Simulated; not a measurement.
Relaxed (111) slab cut from Sb$_{2}$Au (space group Fm-3m (No. 225)); the slab's formula is Sb2Au, its outer planes Au (top) and Sb (bottom):

```
CELL_PARAMETERS angstrom
4.86579 0.00000 0.00000
-2.43290 4.21390 0.00000
0.00000 0.00000 25.92548
ATOMIC_POSITIONS crystal
Sb 0.66667 0.33333 0.30665
Sb 0.00000 0.00000 0.35115
Au 0.66667 0.33333 0.41473
Sb 0.33333 0.66667 0.44405
Sb 0.66667 0.33333 0.52054
Au 0.33333 0.66667 0.56678
Sb 0.00000 0.00000 0.58486
Sb 0.33333 0.66667 0.67937
Au 0.00000 0.00000 0.68933
```

The calculation used DFT PBE, scalar-relativistic, plane waves, PAW. Settings: cutoff 420 eV, Γ-centred mesh 9×9×1 on the computed 9-atom cell, Gaussian smearing of 0.10 eV; no spin polarisation. A dipole correction removes the field between periodic images along c.

The potential is the smooth part; its values at the atoms depend on the PAW datasets.

(1) How does the plane-averaged electrostatic potential energy of an electron run along c, counted from the Fermi level?

Spin-orbit coupling is left out, which matters for the bands of heavy elements.

Answers

(1) (z (Å), V (eV)): (3.17, 4.17), (3.46, 4.17), (3.74, 4.17), (4.03, 4.17), (4.32, 4.16), (4.61, 4.16), (4.90, 4.16), (5.19, 4.15), (5.47, 4.13), (5.76, 4.08), (6.05, 3.97), (6.34, 3.75), (6.63, 3.27), (6.91, 2.18), (7.20, 0.22), (7.49, -1.66), (7.78, -3.02), (8.07, -4.23), (8.35, -5.54), (8.64, -5.79), (8.93, -4.76), (9.22, -3.71), (9.51, -2.85), (9.79, -2.19), (10.08, -2.84), (10.37, -4.74), (10.66, -6.94), (10.95, -8.32), (11.23, -7.78), (11.52, -5.54), (11.81, -3.46), (12.10, -2.02), (12.39, -0.80), (12.67, -0.97), (12.96, -2.17), (13.25, -3.16), (13.54, -3.97), (13.83, -5.22), (14.11, -7.52), (14.40, -9.52), (14.69, -10.43), (14.98, -9.98), (15.27, -7.75), (15.56, -4.36), (15.84, -1.50), (16.13, 0.73), (16.42, 1.47), (16.71, 0.20), (17.00, -2.69), (17.28, -6.37), (17.57, -8.82), (17.86, -9.24), (18.15, -7.57), (18.44, -3.79), (18.72, 0.53), (19.01, 2.77), (19.30, 3.69), (19.59, 4.10), (19.88, 4.28), (20.16, 4.36), (20.45, 4.40), (20.74, 4.42), (21.03, 4.43), (21.32, 4.43), (21.60, 4.43), (21.89, 4.44), (22.18, 4.44), (22.47, 4.44), (22.76, 4.44)

The vacuum level lies 4.44 eV (top face) and 4.17 eV (bottom face) above the Fermi level.

Wall time of the runs: PBE cell relaxation (3 atoms), 28 s on one thread of Arm Neoverse V1; PBE relaxation (9 atoms), 3.9 min on one thread (processor not recorded). The times give a sense of scale, and aren't a controlled comparison. Some hosts were shared with other jobs. The program was a development build.
